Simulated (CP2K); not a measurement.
# CaO2 in CP2K: convergence with rel cutoff ry

CaO2:

```
Ca O
1.0
     4.08084    0.00000    0.00000
     1.44413    3.81677    0.00000
    -2.76249   -1.90839    2.31948
Ca O
1 2
Direct
  0.50000 0.50000 0.00000
  0.11205 0.11205 0.00000
  0.88795 0.88795 0.00000
```

The cell comes from a database or a generator and needn't be the stable form of this composition.

| Quantity | Value |
| --- | --- |
| Program | CP2K 2026.2 |
| Task | single point |
| Functional | PBE |
| Potentials or basis | POTENTIAL_UZH Ca GTH-PBE-q10, O GTH-PBE-q6; DZVP-MOLOPT-PBE-GTH basis |
| Density cutoff | 8163 eV |
| k mesh | 9 × 9 × 9 |
| Occupations | fermi-dirac, width 0.01 eV |
| Spin | no spin polarisation |

These are the settings of the first run; the series varies rel cutoff ry, with any setting tied to it.

Hardware: 1 thread of Arm Neoverse V1 (shared host).

Problem. The values tried are 20, 30, 40, 50, 60, 80, 100, loosest first. From which on does the pressure stay within 0.1 GPa of the tightest run that finished?

Solution. From 30 on.

```
rel cutoff ry  energy less the tightest run, at zero smearing (meV/atom)  pressure (GPa)  largest force (eV/Å)  gap on the mesh (eV)  SCF cycles  CPU time (s)  peak memory (GiB)
           20                                                     -15.20            5.58                 0.383                 2.888          15            37               0.35
           30                                                      -0.71            4.68                 0.344                 2.899          15            38               0.35
           40                                                       0.00            4.62                 0.339                 2.899          15            40               0.35
           50                                                       0.00            4.62                 0.339                 2.899          15            46               0.35
           60                                                       0.00            4.62                 0.339                 2.899          15            50               0.35
           80                                                       0.00            4.62                 0.339                 2.899          15            55               0.35
          100                                                       0.00            4.62                 0.339                 2.899          15            56               0.35
```

Against the tightest run, the energy stays within 1 meV/atom from 30 on; the largest force stays within 0.005 eV/Å from 30 on; the gap on the mesh stays within 0.01 eV from 30 on. The tightest run that finished is the yardstick and may itself not be fully converged.

Caveat, for the tightest run too: an odd mesh through Γ misses points on the zone boundary, where band edges often lie; the basis of atomic orbitals isn't converged, which shifts pressures, moduli and gaps.
